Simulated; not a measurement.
# NiHg: moment against volume

Aim: scale the cell of NiHg and follow its moments, with and without spin polarisation. The runs shown use LAPW and crystal datasets. Companion runs by PAW are cited. Its runs: free moments (LAPW); volume scaled by 0.66 (LAPW); volume scaled by 0.8 (LAPW and crystal datasets); volume scaled by 0.86 (LAPW); volume scaled by 0.92 (LAPW and crystal datasets); volume scaled by 1.1 (LAPW); volume scaled by 1.1, no spin polarisation (LAPW).

Method: DFT r²SCAN, with the methods named in each step.

## (1) The starting structure

It takes space group P4/mmm (No. 123, tetragonal). Conventional cell: a = 2.984 Å, b = 2.984 Å, c = 3.140 Å, α = 90.00°, β = 90.00°, γ = 90.00°. Ni (site symmetry 4/mmm) has 8 Hg at 2.63 Å and 4 Ni at 2.98 Å as nearest neighbours. Hg (site symmetry 4/mmm) is surrounded by 8 Ni at 2.63 Å and 4 Hg at 2.98 Å.

Structure file:

```cif
data_structure
_symmetry_space_group_name_H-M 'P4/mmm'
_symmetry_Int_Tables_number 123
_cell_length_a 2.9840
_cell_length_b 2.9840
_cell_length_c 3.1400
_cell_angle_alpha 90.000
_cell_angle_beta 90.000
_cell_angle_gamma 90.000
_cell_volume 27.96
loop_
_atom_site_label
_atom_site_type_symbol
_atom_site_symmetry_multiplicity
_atom_site_Wyckoff_symbol
_atom_site_fract_x
_atom_site_fract_y
_atom_site_fract_z
_atom_site_occupancy
Ni1 Ni 1 d 0.50000 0.50000 0.50000 1
Hg1 Hg 1 a 0.00000 0.00000 0.00000 1
```

The file gives the conventional cell by its symmetry; the runs use the cell typed in the input.

Atoms are numbered in the order of the input: Ni1, Hg2.

## (2) Free moments, LAPW

input.yaml reads:

```yaml
crystal:
  lattice:
    - [2.9839906166, 0.0, 0.0]
    - [0.0, 2.9839906166, 0.0]
    - [0.0, 0.0, 3.14]
  atoms:
    - { symbol: Ni, position: [0.5, 0.5, 0.5], spin: 1.5 }
    - { symbol: Hg, position: [0.0, 0.0, 0.0] }
magnetization:
  spin_polarized: true
kpoints:
  mp_grid: { grid: [13, 13, 12] }
scf:
  occupations: { method: fermi_dirac, width: 0.1 }
  lower_state_search: "off"
hamiltonian:
  xc: r2scan
  pseudopotentials: { kind: all_electron, lapw: { basis_error: 0.001 } }
output:
  forces: true
  stress: true
  eigenvalues: false
  populations: true
```

On the command line:

```
$ dft run input.yaml --threads 1 --pin off --max-ram 3072MiB --backend cpu --events-out ev --progress --plain --runs-dir out
```

Standard output, cut to the lines that bear on the results:

```text
settings of this run that can trade accuracy for cost: output.eigenvalues: false. Do not mix this run's numbers with those of runs without the same settings; the input reference describes each key
Ni: projections on atomic orbitals take those of the free atom 1s2 2s2 2p6 3s2 3p6 3d8 4s2, of charge +0.00 (hamiltonian.pseudopotentials.projection_atoms)
Hg: projections on atomic orbitals take those of the free atom 1s2 2s2 2p6 3s2 3p6 3d10 4s2 4p6 4d10 4f14 5s2 5p6 5d10 6s2, of charge +0.00 (hamiltonian.pseudopotentials.projection_atoms)
LAPW: plane waves up to 8.726 Å⁻¹, error target 1.0e-3 eV per atom; small_component_spin mean_spin; Ni in spheres of 1.280 Å, 18 of its electrons in bands, Dirac shells []; Hg in spheres of 1.350 Å, 44 of its electrons in bands, Dirac shells []
[...]
Pseudopotentials: kind: all_electron
Pseudopotential: Ni, LAPW, valence charge 18, Koelling and Harmon's equation, gaussian nucleus
Pseudopotential: Hg, LAPW, valence charge 44, Koelling and Harmon's equation, gaussian nucleus
Functional definition: r2SCAN
[...]
Crystal: 2 atoms, lattice volume = 27.959 Å³
Basis set: ecut = 290.0806599594862 eV, 321 PW (Γ), exchange–correlation at level 3
Bands: 39, of which v1, the nominal top of the filled ones, is band 31 counted from 1 (30 counted from 0)
Symmetry: 16 space group operations
Space group: P4/mmm (ITA 123), of the structure as read, at distance tolerance 3.0e-5 Å
Magnetic group: BNS 123.339 (UNI 999), of the structure as read, at distance tolerance 3.0e-5 Å
k-points: 196 of 2028
[...]
WARN: the starting moments were not kept: the SCF closed with an absolute magnetisation of 7.9e-7 μB, where they sum to 1.5 μB in size (1 site). That is at most 0.1 of that sum. Measured as dr2_m measures the in/out step, that magnetisation stands 5.3e-14 eV from none, at or under the [...]
this state was not tested for a lower state beside it, because the mixer in use, unlike msr1, does not test its closes by its own steps (another_mixer; see scf.mixing.algorithm and scf.lower_state_search)
SCF converged after 22 iterations
Magnetization: -0.0000 μB (31.0000 up, 31.0000 down)
Absolute magnetization: 0.0000 μB (∫|ρ↑−ρ↓|)
Spin contamination: 0.0000 ħ² per cell (⟨S²⟩ above its minimum at these occupations)
Per-site moments (μB) at R_I (Å): [(-3.9998121259543495e-7, 1.2803038017364414), (-1.9831247755064396e-8, 1.3497151704072503)]
Free energy (F): -575281.844843 eV
[...]
E sigma→0 (E₀):  -575281.827901 eV
Entropy (-TS):   -0.033884 eV (-16.942 meV/atom)
Fermi energy:    23.302231 eV
[...]
--- Forces (eV/Å), atoms counted from 1 ---
  atom   1  Ni    -0.00000000     0.00000000     0.00000000
  atom   2  Hg    -0.00000000     0.00000000     0.00000000
[...]
--- Stress (GPa, compression-positive) ---
       13.122359      -0.000000      -0.000000
       -0.000000      13.122359      -0.000000
       -0.000000      -0.000000      12.423748
  P = ⅓ Tr σ = 12.8895 GPa (128.895 kbar)
--- Löwdin populations: 2 sites ---
  site symbol       q [e]    m [muB]
     0     Ni     28.0857    -0.0000
     1     Hg     79.2620    -0.0000
  spilling = 0.006039 (of n_electrons = 108.000000)
settings of this run that can trade accuracy for cost: output.eigenvalues: false. Do not mix this run's numbers with those of runs without the same settings; the input reference describes each key
```

Wall time 4.9 min (1 thread of Arm Neoverse V1, shared host); peak memory 1.3 GiB.

In short: total moment 0.00 μB; site moments Ni1 0.00, Hg2 0.00 μB; pressure 12.89 GPa.

## (3) Volume scaled by 0.66, LAPW

Edit input.yaml of step 2 so:

```diff
@@ -2,5 +2,5 @@
   lattice:
-    - [2.9839906166, 0.0, 0.0]
-    - [0.0, 2.9839906166, 0.0]
-    - [0.0, 0.0, 3.14]
+    - [2.5980375973, 0.0, 0.0]
+    - [0.0, 2.5980375973, 0.0]
+    - [0.0, 0.0, 2.733868535]
   atoms:
```

On the command line:

```
$ dft run input.yaml --threads 1 --pin off --max-ram 3072MiB --backend cpu --events-out ev --progress --plain --runs-dir out
```

Standard output, cut to the lines that bear on the results:

```text
settings of this run that can trade accuracy for cost: output.eigenvalues: false. Do not mix this run's numbers with those of runs without the same settings; the input reference describes each key
Ni: projections on atomic orbitals take those of the free atom 1s2 2s2 2p6 3s2 3p6 3d8 4s2, of charge +0.00 (hamiltonian.pseudopotentials.projection_atoms)
Hg: projections on atomic orbitals take those of the free atom 1s2 2s2 2p6 3s2 3p6 3d10 4s2 4p6 4d10 4f14 5s2 5p6 5d10 6s2, of charge +0.00 (hamiltonian.pseudopotentials.projection_atoms)
LAPW: plane waves up to 10.253 Å⁻¹, error target 1.0e-3 eV per atom; small_component_spin mean_spin; Ni in spheres of 1.115 Å, 18 of its electrons in bands, Dirac shells []; Hg in spheres of 1.175 Å, 50 of its electrons in bands, Dirac shells []
[...]
[... 2 set-up lines as earlier in the session ...]
Pseudopotential: Hg, LAPW, valence charge 50, Koelling and Harmon's equation, gaussian nucleus
[...]
WARN: the starting moments were not kept: the SCF closed with an absolute magnetisation of 7.1e-7 μB, where they sum to 1.5 μB in size (1 site). That is at most 0.1 of that sum. Measured as dr2_m measures the in/out step, that magnetisation stands 1.2e-14 eV from none, at or under the [...]
Absolute magnetization: 0.0000 μB (∫|ρ↑−ρ↓|)
Spin contamination: 0.0000 ħ² per cell (⟨S²⟩ above its minimum at these occupations)
Per-site moments (μB) at R_I (Å): [(-1.1882127992635105e-7, 1.1152067062739972), (2.281252875491191e-8, 1.1746423747556192)]
Free energy (F): -575276.409493 eV
[...]
E sigma→0 (E₀):  -575276.399862 eV
Entropy (-TS):   -0.019262 eV (-9.631 meV/atom)
Fermi energy:    38.236351 eV
[...]
--- Forces (eV/Å), atoms counted from 1 ---
  atom   1  Ni     0.00000000     0.00000000     0.00000000
  atom   2  Hg    -0.00000000     0.00000000     0.00000000
[...]
--- Stress (GPa, compression-positive) ---
      250.843671       0.000000       0.000000
        0.000000     250.843671       0.000000
        0.000000       0.000000     244.107225
  P = ⅓ Tr σ = 248.5982 GPa (2485.982 kbar)
--- Löwdin populations: 2 sites ---
  site symbol       q [e]    m [muB]
     0     Ni     28.2349    -0.0000
     1     Hg     79.1266     0.0000
  spilling = 0.005912 (of n_electrons = 108.000000)
settings of this run that can trade accuracy for cost: output.eigenvalues: false. Do not mix this run's numbers with those of runs without the same settings; the input reference describes each key
```

It took 5.1 min on 1 thread of Arm Neoverse V1, shared host; peak memory 1.5 GiB.

Read from it: total moment 0.00 μB; site moments Ni1 0.00, Hg2 0.00 μB; pressure 248.60 GPa.

## (4) Volume scaled by 0.8, LAPW

Edit input.yaml of step 3 so:

```diff
@@ -2,5 +2,5 @@
   lattice:
-    - [2.5980375973, 0.0, 0.0]
-    - [0.0, 2.5980375973, 0.0]
-    - [0.0, 0.0, 2.733868535]
+    - [2.7700915051, 0.0, 0.0]
+    - [0.0, 2.7700915051, 0.0]
+    - [0.0, 0.0, 2.9149177875]
   atoms:
```

On the command line:

```
$ dft run input.yaml --threads 1 --pin off --max-ram 3072MiB --backend cpu --events-out ev --progress --plain --runs-dir out
```

Standard output, cut to the lines that bear on the results:

```text
settings of this run that can trade accuracy for cost: output.eigenvalues: false. Do not mix this run's numbers with those of runs without the same settings; the input reference describes each key
Ni: projections on atomic orbitals take those of the free atom 1s2 2s2 2p6 3s2 3p6 3d8 4s2, of charge +0.00 (hamiltonian.pseudopotentials.projection_atoms)
Hg: projections on atomic orbitals take those of the free atom 1s2 2s2 2p6 3s2 3p6 3d10 4s2 4p6 4d10 4f14 5s2 5p6 5d10 6s2, of charge +0.00 (hamiltonian.pseudopotentials.projection_atoms)
LAPW: plane waves up to 9.516 Å⁻¹, error target 1.0e-3 eV per atom; small_component_spin mean_spin; Ni in spheres of 1.189 Å, 18 of its electrons in bands, Dirac shells []; Hg in spheres of 1.252 Å, 44 of its electrons in bands, Dirac shells []
[...]
[... 3 set-up lines as earlier in the session ...]
[...]
WARN: the starting moments were not kept: the SCF closed with an absolute magnetisation of 4.6e-6 μB, where they sum to 1.5 μB in size (1 site). That is at most 0.1 of that sum. Measured as dr2_m measures the in/out step, that magnetisation stands 6.7e-13 eV from none, at or under the [...]
Absolute magnetization: 0.0000 μB (∫|ρ↑−ρ↓|)
Spin contamination: 0.0000 ħ² per cell (⟨S²⟩ above its minimum at these occupations)
Per-site moments (μB) at R_I (Å): [(-6.615539387411218e-7, 1.1892977794823345), (-1.9602745737756777e-7, 1.2521955591602685)]
Free energy (F): -575280.282487 eV
[...]
E sigma→0 (E₀):  -575280.269961 eV
Entropy (-TS):   -0.025051 eV (-12.526 meV/atom)
Fermi energy:    30.500439 eV
[...]
--- Forces (eV/Å), atoms counted from 1 ---
  atom   1  Ni    -0.00000000     0.00000000     0.00000000
  atom   2  Hg    -0.00000000     0.00000000     0.00000000
[...]
--- Stress (GPa, compression-positive) ---
       93.104733       0.000000       0.000000
        0.000000      93.104733       0.000000
        0.000000       0.000000      90.376928
  P = ⅓ Tr σ = 92.1955 GPa (921.955 kbar)
--- Löwdin populations: 2 sites ---
  site symbol       q [e]    m [muB]
     0     Ni     28.1593    -0.0000
     1     Hg     79.1857    -0.0000
  spilling = 0.006065 (of n_electrons = 108.000000)
settings of this run that can trade accuracy for cost: output.eigenvalues: false. Do not mix this run's numbers with those of runs without the same settings; the input reference describes each key
```

Wall time 4.9 min (1 thread of Arm Neoverse V1, shared host); peak memory 1.4 GiB.

Result: total moment 0.00 μB; site moments Ni1 0.00, Hg2 0.00 μB; pressure 92.20 GPa.

## (5) Volume scaled by 0.8, crystal datasets

Edit input.yaml of step 4 so:

```diff
@@ -17,3 +17,3 @@
   xc: r2scan
-  pseudopotentials: { kind: all_electron, lapw: { basis_error: 0.001 } }
+  pseudopotentials: { kind: all_electron, datasets: crystal }
 output:
@@ -22,2 +22 @@
   eigenvalues: false
-  populations: true
```

On the command line:

```
$ dft run input.yaml --threads 1 --pin off --max-ram 3072MiB --backend cpu --events-out ev --progress --plain --runs-dir out
```

Standard output, cut to the lines that bear on the results:

```text
settings of this run that can trade accuracy for cost: output.eigenvalues: false. Do not mix this run's numbers with those of runs without the same settings; the input reference describes each key
[...]
[... 1 set-up line as earlier in the session ...]
Pseudopotential: Ni, paw, valence charge 18, recommended cutoff 360 eV (normal), Koelling and Harmon's equation, gaussian nucleus
Pseudopotential: Hg, paw, valence charge 20, recommended cutoff 360 eV (normal), Koelling and Harmon's equation, gaussian nucleus
[... 1 set-up line as earlier in the session ...]
[...]
Crystal: 2 atoms, lattice volume = 22.367 Å³
Basis set: ecut = 360 eV, 357 PW (Γ), exchange–correlation on 72×72×72 points (27 copies of the dense FFT grid, shifted against one another)
Bands: 24, of which v1, the nominal top of the filled ones, is band 19 counted from 1 (18 counted from 0)
[... 1 set-up line as earlier in the session ...]
Space group: P4/mmm (ITA 123), of the structure as read, at distance tolerance 2.8e-5 Å
[...]
WARN: the starting moments were not kept: the SCF closed with an absolute magnetisation of 2.7e-5 μB, where they sum to 1.5 μB in size (1 site). That is at most 0.1 of that sum. Measured as dr2_m measures the in/out step, that magnetisation stands 6.6e-10 eV from none, at or under the [...]
Entropy (-TS):   -0.025052 eV (-12.526 meV/atom)
Past the cutoff: the bands carry plane waves up to 2.50 times it, of which those up to 1.5 times it add -0.000683 eV an atom, each by itself; the spheres take 0.001319 eV an atom off the energy for waves past 2.50 times it
Past the cutoffs: a stress includes 0.0185 GPa for waves and charges beyond them, in addition to the slope of what the spheres take
In the spheres:  the bands' charges fall short by 1.8e-6 e at most (sound up to 1e-3)
Fermi energy:    30.500650 eV
[...]
  The terms above E_closure are by the made datasets' own strengths, without shells solved beside the bands.
--- Forces (eV/Å), atoms counted from 1 ---
  atom   1  Ni     0.00000000     0.00000000     0.00000000
  atom   2  Hg    -0.00000000     0.00000000     0.00000000
[...]
--- Stress (GPa, compression-positive) ---
       93.119795       0.000000       0.000000
        0.000000      93.119795       0.000000
        0.000000       0.000000      90.401785
  P = ⅓ Tr σ = 92.2138 GPa (922.138 kbar)
settings of this run that can trade accuracy for cost: output.eigenvalues: false. Do not mix this run's numbers with those of runs without the same settings; the input reference describes each key
```

Wall time 2.6 min (1 thread of Arm Neoverse V1, shared host); peak memory 1.4 GiB.

Read from it: total moment 0.00 μB; site moments Ni1 0.00, Hg2 0.00 μB; pressure 92.21 GPa.

## (6) Volume scaled by 0.86, LAPW

input.yaml reads:

```yaml
crystal:
  lattice:
    - [2.8376812039, 0.0, 0.0]
    - [0.0, 2.8376812039, 0.0]
    - [0.0, 0.0, 2.9860412197]
  atoms:
    - { symbol: Ni, position: [0.5, 0.5, 0.5], spin: 1.5 }
    - { symbol: Hg, position: [0.0, 0.0, 0.0] }
magnetization:
  spin_polarized: true
kpoints:
  mp_grid: { grid: [13, 13, 12] }
scf:
  occupations: { method: fermi_dirac, width: 0.1 }
  lower_state_search: "off"
hamiltonian:
  xc: r2scan
  pseudopotentials: { kind: all_electron, lapw: { basis_error: 0.001 } }
output:
  forces: true
  stress: true
  eigenvalues: false
  populations: true
```

On the command line:

```
$ dft run input.yaml --threads 1 --pin off --max-ram 3072MiB --backend cpu --events-out ev --progress --plain --runs-dir out
```

Standard output, cut to the lines that bear on the results:

```text
settings of this run that can trade accuracy for cost: output.eigenvalues: false. Do not mix this run's numbers with those of runs without the same settings; the input reference describes each key
Ni: projections on atomic orbitals take those of the free atom 1s2 2s2 2p6 3s2 3p6 3d8 4s2, of charge +0.00 (hamiltonian.pseudopotentials.projection_atoms)
Hg: projections on atomic orbitals take those of the free atom 1s2 2s2 2p6 3s2 3p6 3d10 4s2 4p6 4d10 4f14 5s2 5p6 5d10 6s2, of charge +0.00 (hamiltonian.pseudopotentials.projection_atoms)
LAPW: plane waves up to 9.253 Å⁻¹, error target 1.0e-3 eV per atom; small_component_spin mean_spin; Ni in spheres of 1.218 Å, 18 of its electrons in bands, Dirac shells []; Hg in spheres of 1.283 Å, 44 of its electrons in bands, Dirac shells []
[...]
[... 3 set-up lines as earlier in the session ...]
[...]
WARN: the starting moments were not kept: the SCF closed with an absolute magnetisation of 1.0e-6 μB, where they sum to 1.5 μB in size (1 site). That is at most 0.1 of that sum. Measured as dr2_m measures the in/out step, that magnetisation stands 1.0e-13 eV from none, at or under the [...]
Magnetization: 0.0000 μB (31.0000 up, 31.0000 down)
Absolute magnetization: 0.0000 μB (∫|ρ↑−ρ↓|)
Spin contamination: 0.0000 ħ² per cell (⟨S²⟩ above its minimum at these occupations)
Per-site moments (μB) at R_I (Å): [(4.986092996261959e-7, 1.2181503179133593), (-8.974046039611494e-8, 1.2829149876109178)]
Free energy (F): -575281.056731 eV
[...]
E sigma→0 (E₀):  -575281.042949 eV
Entropy (-TS):   -0.027564 eV (-13.782 meV/atom)
Fermi energy:    27.977290 eV
[...]
--- Forces (eV/Å), atoms counted from 1 ---
  atom   1  Ni     0.00000000     0.00000000     0.00000000
  atom   2  Hg    -0.00000000     0.00000000     0.00000000
[...]
--- Stress (GPa, compression-positive) ---
       58.425699       0.000000       0.000000
        0.000000      58.425699       0.000000
        0.000000       0.000000      56.580390
  P = ⅓ Tr σ = 57.8106 GPa (578.106 kbar)
--- Löwdin populations: 2 sites ---
  site symbol       q [e]    m [muB]
     0     Ni     28.1334     0.0000
     1     Hg     79.2093    -0.0000
  spilling = 0.006086 (of n_electrons = 108.000000)
settings of this run that can trade accuracy for cost: output.eigenvalues: false. Do not mix this run's numbers with those of runs without the same settings; the input reference describes each key
```

Run time: 4.8 min. Hardware: 1 thread of Arm Neoverse V1, shared host; peak memory 1.4 GiB.

Result: total moment 0.00 μB; site moments Ni1 0.00, Hg2 0.00 μB; pressure 57.81 GPa.

## (7) Volume scaled by 0.92, LAPW

Edit input.yaml of step 6 so:

```diff
@@ -2,5 +2,5 @@
   lattice:
-    - [2.8376812039, 0.0, 0.0]
-    - [0.0, 2.8376812039, 0.0]
-    - [0.0, 0.0, 2.9860412197]
+    - [2.9021959312, 0.0, 0.0]
+    - [0.0, 2.9021959312, 0.0]
+    - [0.0, 0.0, 3.0539289143]
   atoms:
```

On the command line:

```
$ dft run input.yaml --threads 1 --pin off --max-ram 3072MiB --backend cpu --events-out ev --progress --plain --runs-dir out
```

Standard output, cut to the lines that bear on the results:

```text
settings of this run that can trade accuracy for cost: output.eigenvalues: false. Do not mix this run's numbers with those of runs without the same settings; the input reference describes each key
Ni: projections on atomic orbitals take those of the free atom 1s2 2s2 2p6 3s2 3p6 3d8 4s2, of charge +0.00 (hamiltonian.pseudopotentials.projection_atoms)
Hg: projections on atomic orbitals take those of the free atom 1s2 2s2 2p6 3s2 3p6 3d10 4s2 4p6 4d10 4f14 5s2 5p6 5d10 6s2, of charge +0.00 (hamiltonian.pseudopotentials.projection_atoms)
LAPW: plane waves up to 9.013 Å⁻¹, error target 1.0e-3 eV per atom; small_component_spin mean_spin; Ni in spheres of 1.246 Å, 18 of its electrons in bands, Dirac shells []; Hg in spheres of 1.312 Å, 44 of its electrons in bands, Dirac shells []
[...]
[... 3 set-up lines as earlier in the session ...]
[...]
WARN: the starting moments were not kept: the SCF closed with an absolute magnetisation of 7.4e-6 μB, where they sum to 1.5 μB in size (1 site). That is at most 0.1 of that sum. Measured as dr2_m measures the in/out step, that magnetisation stands 9.5e-12 eV from none, at or under the [...]
Magnetization: -0.0000 μB (31.0000 up, 31.0000 down)
Absolute magnetization: 0.0000 μB (∫|ρ↑−ρ↓|)
Spin contamination: 0.0000 ħ² per cell (⟨S²⟩ above its minimum at these occupations)
Per-site moments (μB) at R_I (Å): [(-5.8571474745861e-6, 1.2455996036884986), (2.0963568658771692e-7, 1.312327461327231)]
Free energy (F): -575281.529550 eV
[...]
E sigma→0 (E₀):  -575281.514465 eV
Entropy (-TS):   -0.030170 eV (-15.085 meV/atom)
Fermi energy:    25.793446 eV
[...]
--- Forces (eV/Å), atoms counted from 1 ---
  atom   1  Ni    -0.00000000     0.00000000     0.00000000
  atom   2  Hg    -0.00000000    -0.00000000     0.00000000
[...]
--- Stress (GPa, compression-positive) ---
       34.355760       0.000000       0.000000
        0.000000      34.355760       0.000000
        0.000000       0.000000      33.120242
  P = ⅓ Tr σ = 33.9439 GPa (339.439 kbar)
--- Löwdin populations: 2 sites ---
  site symbol       q [e]    m [muB]
     0     Ni     28.1110    -0.0000
     1     Hg     79.2322     0.0000
  spilling = 0.006081 (of n_electrons = 108.000000)
settings of this run that can trade accuracy for cost: output.eigenvalues: false. Do not mix this run's numbers with those of runs without the same settings; the input reference describes each key
```

Run time: 5.1 min. Hardware: 1 thread of Arm Neoverse V1, shared host; peak memory 1.4 GiB.

Read from it: total moment 0.00 μB; site moments Ni1 0.00, Hg2 0.00 μB; pressure 33.94 GPa.

(Continued in part 2 of 2.)
